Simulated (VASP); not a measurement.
# CdTe (F-43m) in VASP: reference runs, part 2 of 2

VASP 6.6.1.

## Step 5: Equation of state, PBE, 31.60 Å³/atom (volume scaled by 0.96)

Contents of INCAR:

```
SYSTEM = CdTe
  ALGO = Normal
  EDIFF = 1E-7
  ENCUT = 520
  GGA = PE
  ISIF = 2
  ISMEAR = -1
  LASPH = .True.
  LCHARG = .False.
  LREAL = .False.
  LWAVE = .False.
  NBANDS = 16
  NELM = 80
  PREC = Accurate
  SIGMA = 0.05
```

Contents of KPOINTS:

```
k-points
0
Gamma
  7 7 7
  0 0 0
```

Contents of POSCAR:

```
CdTe
1.0
    0.0000000000      3.1616838793      3.1616838793
    3.1616838793      0.0000000000      3.1616838793
    3.1616838793      3.1616838793      0.0000000000
Te Cd
1 1
Direct
    0.7500000000      0.7500000000      0.7500000000
    0.0000000000      0.0000000000      0.0000000000
```

Potentials or basis: VASP PAW PBE potentials, release 64 (Te, Cd).

Command:

```console
cat potpaw_PBE.64/Te/POTCAR potpaw_PBE.64/Cd/POTCAR > POTCAR
mpirun -np 1 vasp_std > vasp.out
```

OUTCAR:

```text
SYSTEM = CdTe
   EDIFF = 1E-7
   ENCUT = 520
   GGA = PE
   ISIF = 2
   ISMEAR = -1
   LASPH = .True.
   LREAL = .False.
   NELM = 80
   PREC = Accurate

 ion  position               nearest neighbor table
   1  0.750  0.750  0.750-   2 2.74   2 2.74   2 2.74   2 2.74
   2  0.000  0.000  0.000-   1 2.74   1 2.74   1 2.74   1 2.74

  LATTYP: Found a face centered cubic cell.
 ALAT       =     6.3233677586

  Lattice vectors:

 A1 = (   0.0000000000,   3.1616838793,   3.1616838793)
 A2 = (   3.1616838793,   0.0000000000,   3.1616838793)
 A3 = (   3.1616838793,   3.1616838793,   0.0000000000)

Analysis of symmetry for initial positions (statically):
=====================================================================
 Subroutine PRICEL returns:
 Original cell was already a primitive cell.

 Routine SETGRP: Setting up the symmetry group for a
 face centered cubic supercell.

 Subroutine GETGRP returns: Found 24 space group operations
 (whereof 24 operations were pure point group operations)
 out of a pool of 48 trial point group operations.

The static configuration has the point symmetry T_d .

[... 154 lines left out ...]
  energy without entropy =       -4.63352858  energy(sigma->0) =       -4.63352885

 E-fermi :   3.5850     XC(G=0):  -8.9162

 val. band max:        3.0547380963   @ k =   0.0000   0.0000   0.0000
 cond. band min:       4.0554703453   @ k =   0.0000   0.0000   0.0000
 fundamental gap:      1.0007322490
 Fermi energy:         3.5850002504

 k-point     1 :       0.0000    0.0000    0.0000
  band No.  band energies     occupation
      1      -8.5721      2.00000
      2      -5.5197      2.00000
      3      -5.5197      2.00000
      4      -5.5197      2.00000
      5      -5.2002      2.00000
      6      -5.2002      2.00000
[... 357 lines left out ...]
      3      -5.3615      2.00000
      4      -5.2403      2.00000
      5      -5.1981      2.00000
      6      -4.5394      2.00000
[... 8 lines left out ...]
     15      13.4156      0.00000
     16      15.4306      0.00000

------------------------ aborting loop because EDIFF is reached ----------------------------------------

  FORCE on cell =-STRESS in cart. coord.  units (eV):
  Direction    XX          YY          ZZ          XY          YZ          ZX
  --------------------------------------------------------------------------------------
  -------------------------------------------------------------------------------------
  Total        2.7010019      2.7010019      2.7010019     -0.0000000      0.0000000      0.0000000
  in kB       68.4620872     68.4620872     68.4620872     -0.0000000      0.0000000      0.0000000
  external PRESSURE =      68.4620872 kB  Pullay stress =       0.0000000 kB

 VOLUME and BASIS-vectors are now :
 -----------------------------------------------------------------------------
  energy-cutoff  :      520.00
  volume of cell :       63.21
      direct lattice vectors                 reciprocal lattice vectors
     0.000000000  3.161683879  3.161683879    -0.158143578  0.158143578  0.158143578
     3.161683879  0.000000000  3.161683879     0.158143578 -0.158143578  0.158143578
     3.161683879  3.161683879  0.000000000     0.158143578  0.158143578 -0.158143578

 POSITION                                       TOTAL-FORCE (eV/Angst)
 -----------------------------------------------------------------------------------
      4.74253      4.74253      4.74253         0.000000     -0.000000     -0.000000
      0.00000      0.00000      0.00000        -0.000000      0.000000      0.000000
 -----------------------------------------------------------------------------------
    total drift:                                0.000000      0.000000      0.000000

  FREE ENERGIE OF THE ION-ELECTRON SYSTEM (eV)
  ---------------------------------------------------
  free  energy   TOTEN  =        -4.6335291131 eV

  energy  without entropy=       -4.6335285776  energy(sigma->0) =       -4.63352885
```

Results:

```
Free energy            : -4.6335 eV
Pressure               : 6.8 GPa
Band gap on the k mesh : 1.00 eV, direct
```

Caveat: spin-orbit coupling is left out, which moves the levels of the heavy elements.

## Step 6: Equation of state, PBE, 32.26 Å³/atom (volume scaled by 0.98)

Contents of INCAR:

```
PREC = Accurate ; ENCUT = 520
EDIFF = 1E-7 ; ISMEAR = -1
SIGMA = 0.05 ; LREAL = F
LASPH = T ; NELM = 60
ALGO = Normal ; ISIF = 2
LWAVE = F ; LCHARG = F
GGA = PE ; NBANDS = 16
```

Contents of KPOINTS:

```
Automatic mesh
0
Gamma
  7 7 7
```

Contents of POSCAR:

```
CdTe
1.0
    0.0000000000      3.1834892848      3.1834892848
    3.1834892848      0.0000000000      3.1834892848
    3.1834892848      3.1834892848      0.0000000000
Te Cd
1 1
Direct
    0.7500000000      0.7500000000      0.7500000000
    0.0000000000      0.0000000000      0.0000000000
```

Potentials or basis: VASP PAW PBE potentials, release 64 (Te, Cd).

Command:

```console
cat potpaw_PBE.64/Te/POTCAR potpaw_PBE.64/Cd/POTCAR > POTCAR
mpirun -np 1 vasp_std > vasp.out
```

The run converged. Its results:

- Free energy: -4.6844 eV
- Pressure: 5.6 GPa
- Band gap on the k mesh: 0.94 eV, direct

Caveat: spin-orbit coupling is left out, which moves the levels of the heavy elements.

## Step 7: Equation of state, PBE, 33.58 Å³/atom (volume scaled by 1.02)

Contents of INCAR:

```
SYSTEM = CdTe
ALGO     = Normal         ! electronic algorithm
EDIFF    = 1E-7           ! SCF threshold, eV
ENCUT    = 520            ! plane-wave cutoff, eV
GGA      = PE             ! functional
ISIF     = 2              ! what is computed and relaxed
ISMEAR   = -1             ! smearing method
LASPH    = .TRUE.         ! aspherical terms in the spheres
LCHARG   = .FALSE.        ! write CHGCAR
LREAL    = .FALSE.        ! projectors in reciprocal space
LWAVE    = .FALSE.        ! write WAVECAR
NBANDS   = 16             ! bands
NELM     = 80             ! most SCF steps
PREC     = Accurate       ! precision mode
SIGMA    = 0.05           ! smearing width, eV
```

Contents of KPOINTS:

```
k-points
0
G
  7 7 7
  0 0 0
```

Contents of POSCAR:

```
CdTe
1.0
    0.0000000000      3.2262257841      3.2262257841
    3.2262257841      0.0000000000      3.2262257841
    3.2262257841      3.2262257841      0.0000000000
Te Cd
1 1
Direct
    0.7500000000      0.7500000000      0.7500000000
    0.0000000000      0.0000000000      0.0000000000
```

Command:

```console
cat potpaw_PBE.64/Te/POTCAR potpaw_PBE.64/Cd/POTCAR > POTCAR
mpirun -np 1 vasp_std > vasp.out
```

It converged, with:

* Free energy: -4.7570 eV
* Pressure: 3.4 GPa
* Band gap on the k mesh: 0.81 eV, direct

Caveat: spin-orbit coupling is left out, which moves the levels of the heavy elements.

## Step 8: Equation of state, PBE, 34.24 Å³/atom (volume scaled by 1.04)

Contents of INCAR:

```
SYSTEM = CdTe
ALGO = Normal
EDIFF = 1E-7
ENCUT = 520
GGA = PE
ISIF = 2
ISMEAR = -1
LASPH = .TRUE.
LCHARG = .FALSE.
LREAL = .FALSE.
LWAVE = .FALSE.
NBANDS = 16
NELM = 60
PREC = Accurate
SIGMA = 0.05
```

KPOINTS is that of step 7.

Contents of POSCAR:

```
CdTe
1.0
    0.0000000000      3.2471758892      3.2471758892
    3.2471758892      0.0000000000      3.2471758892
    3.2471758892      3.2471758892      0.0000000000
Te Cd
1 1
Direct
    0.7500000000      0.7500000000      0.7500000000
    0.0000000000      0.0000000000      0.0000000000
```

Command:

```console
cat potpaw_PBE.64/Te/POTCAR potpaw_PBE.64/Cd/POTCAR > POTCAR
mpirun -np 1 vasp_std > vasp.out
```

It converged, with:

```
Free energy            : -4.7807 eV
Pressure               : 2.4 GPa
Band gap on the k mesh : 0.75 eV, direct
```

Caveat: spin-orbit coupling is left out, which moves the levels of the heavy elements.

## Step 9: Equation of state, PBE, 34.90 Å³/atom (volume scaled by 1.06)

Contents of INCAR:

```
SYSTEM = CdTe
PREC = Accurate ; ENCUT = 520
EDIFF = 1E-7 ; ISMEAR = -1
SIGMA = 0.05 ; LREAL = .FALSE.
LASPH = .TRUE. ; NELM = 100
ALGO = Normal ; ISIF = 2
LWAVE = .FALSE. ; LCHARG = .FALSE.
GGA = PE ; NBANDS = 16
```

Contents of KPOINTS:

```
Automatic mesh
0
G
  7 7 7
  0 0 0
```

Contents of POSCAR:

```
CdTe
1.0
    0.0000000000      3.2678590959      3.2678590959
    3.2678590959      0.0000000000      3.2678590959
    3.2678590959      3.2678590959      0.0000000000
Te Cd
1 1
Direct
    0.7500000000      0.7500000000      0.7500000000
    0.0000000000      0.0000000000      0.0000000000
```

Potentials or basis: VASP PAW PBE potentials, release 64 (Te, Cd).

Command:

```console
cat potpaw_PBE.64/Te/POTCAR potpaw_PBE.64/Cd/POTCAR > POTCAR
mpirun -np 1 vasp_std > vasp.out
```

The run converged. Its results:

| Item | Value |
| --- | --- |
| Free energy | -4.7971 eV |
| Pressure | 1.6 GPa |
| Band gap on the k mesh | 0.69 eV, direct |

Caveat: spin-orbit coupling is left out, which moves the levels of the heavy elements.

## Step 10: Equation of state, PBE

This step only gathers the single runs of the series.

Results:

```
Equilibrium volume : 36.35 Å³/atom (rough: see the caveat)
Bulk modulus       : 35 GPa (rough)
```

Energy against volume, from the lowest point:
```
volume (Å³/atom)  energy (meV/atom)
          30.947             112.82
          31.605              81.77
          32.263              56.33
          32.922              35.91
          33.580              20.01
          34.239               8.18
          34.897               0.00
```

Caveat: the minimum lies near or beyond the end of the volumes run.

## Step 11: Overview

| task | cell | gap on the mesh (eV) | pressure (GPa) |
| --- | --- | --- | --- |
| single point | as given | 0.87 | 4.4 |
| single point | atoms moved at random, drawn with an rms of 0.05 Å | 0.83 | 4.5 |
| equation of state | as given | - | - |

Alike in all rows: level PBE; potentials or basis VASP PAW PBE potentials, release 64 (Te, Cd); no spin polarisation; k mesh 7 × 7 × 7; cutoff (eV) 520; smearing fermi-dirac 0.05 eV.

Caveats: spin-orbit coupling is left out, which moves the levels of the heavy elements (some runs); the minimum lies near or beyond the end of the volumes run (some runs).

Total energies depend on the potentials used, so only differences within one code and one set of settings carry meaning.

## Step 12: Against experiment

Step 2. A measured gap of CdTe is 1.607 eV (0 K; a printed reference work, data compilation); the calculated 0.87 eV misses it by -0.73 eV. Spin-orbit coupling on Cd, Te is left out. The value is that of PBE, without temperature or zero-point motion. Semilocal functionals fall short of measured gaps as a rule.
